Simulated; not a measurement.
## What strain does to CaC2 (I4/mmm)

CaC2 (I4/mmm) from a database structure, relaxed with r2SCAN. The symmetry is I4/mmm (No. 139, tetragonal); a = 3.867 Å, c = 6.393 Å in the conventional setting, 15.93 Å³ an atom. Ca has 10 C at 2.57–2.80 Å; C has 1 C at 1.25 Å and 5 Ca at 2.57–2.80 Å.

The axes x, y and z are those of this cell:
```xyz
3
Lattice="-1.9333 1.9333 3.1964 1.9333 -1.9333 3.1964 1.9333 1.9333 -3.1964" Properties=species:S:1:pos:R:3 pbc="T T T"
Ca    0.0000    0.0000    0.0000
C     0.0000    0.0000    3.8224
C     0.0000    0.0000    2.5705
```

Unstrained: With PBE the valence top lies at Γ–M (0.85 of the way from Γ) and the conduction bottom at X, 1.336 eV higher; the smallest vertical gap, at X, is 2.375 eV. The r2SCAN gap is indirect, 1.657 eV (Γ–M (0.85 of the way from Γ) to X), below the direct gap of 2.717 eV at X. The HSE06 gap is indirect, 2.609 eV (M to X), below the direct gap of 3.754 eV at X. Meshes: PBE 10×10×10, r2SCAN 10×10×10, HSE06 6×6×6. Strains are changes of length per length. After each strain the atoms were relaxed again with r2SCAN within the symmetry that the strain leaves, so tilts or polar shifts that break it weren't tested; points keep the names that they have in the unstrained zone. No spin polarisation and no zero-point or thermal motion.

Changes of the least gap in eV (an overlap counts as a negative gap):
```json
{"strain": "biaxial -5.11 % in x and y, z held", "volume change (%)": "-10.0", "space group": "I4/mmm", "PBE": "-0.550", "r2SCAN": "-0.569", "HSE06": "-0.590", "energy rise, r2SCAN (meV/atom)": "41.8"}
{"strain": "uniaxial +3.96 % along x", "volume change (%)": "+4.0", "space group": "Immm", "PBE": "+0.185", "r2SCAN": "+0.192", "HSE06": "+0.199", "energy rise, r2SCAN (meV/atom)": "7.6"}
{"strain": "uniaxial -2.91 % along z", "volume change (%)": "-2.9", "space group": "I4/mmm", "PBE": "-0.026", "r2SCAN": "-0.022", "HSE06": "-0.012", "energy rise, r2SCAN (meV/atom)": "11.3"}
{"strain": "uniaxial +3.42 % along y", "volume change (%)": "+3.4", "space group": "Immm", "PBE": "+0.161", "r2SCAN": "+0.167", "HSE06": "+0.173", "energy rise, r2SCAN (meV/atom)": "5.7"}
```

Biaxial -5.11 % in x and y, z held. HSE06: the gap goes from 2.609 to 2.019 eV (-0.590 eV). Stress change with r2SCAN, compression positive: xx +9.49, yy +9.49, zz +2.08 GPa.

Uniaxial +3.96 % along x, other directions held. HSE06: the gap goes from 2.609 to 2.808 eV (+0.199 eV); the edges go from M → X to Γ–M (0.81) → X. Stress change with r2SCAN, compression positive: xx -3.71, yy -0.94, zz -0.77 GPa.

Uniaxial -2.91 % along z, other directions held. HSE06: the gap goes from 2.609 to 2.597 eV (-0.012 eV); the edges go from M → X to Γ–M (0.73) → X. Stress change with r2SCAN, compression positive: xx +0.54, yy +0.54, zz +8.34 GPa.

Uniaxial +3.42 % along y, other directions held. HSE06: the gap goes from 2.609 to 2.782 eV (+0.173 eV); the edges go from M → X to Γ–M (0.81) → X. Stress change with r2SCAN, compression positive: xx -0.84, yy -3.25, zz -0.66 GPa.

Where an edge lies off the special points, it is a point of the mesh or the k point where a search put PBE's edge or least direct gap, reused for the other functionals, whose own edges may lie a little apart.

The meshes of the hybrids are coarse, so their gaps aren't converged to the digits shown.

Wall time of the runs with 3 atoms in the input: PBE single point (5 runs), 1.1 to 1.8 s each; r2SCAN single point (5 runs), 2.1 to 4.3 s each; HSE06 single point (5 runs), 22 to 34 s each. They ran on 4 threads of Arm Neoverse V2. Launch command: `dft run input.yaml --threads 4 --pin off --max-ram 4608MiB --backend cpu --events-out ev --progress --plain --runs-dir out`. This isn't a like-for-like benchmark. The hosts were shared, so the times are rough. The program was a development build.
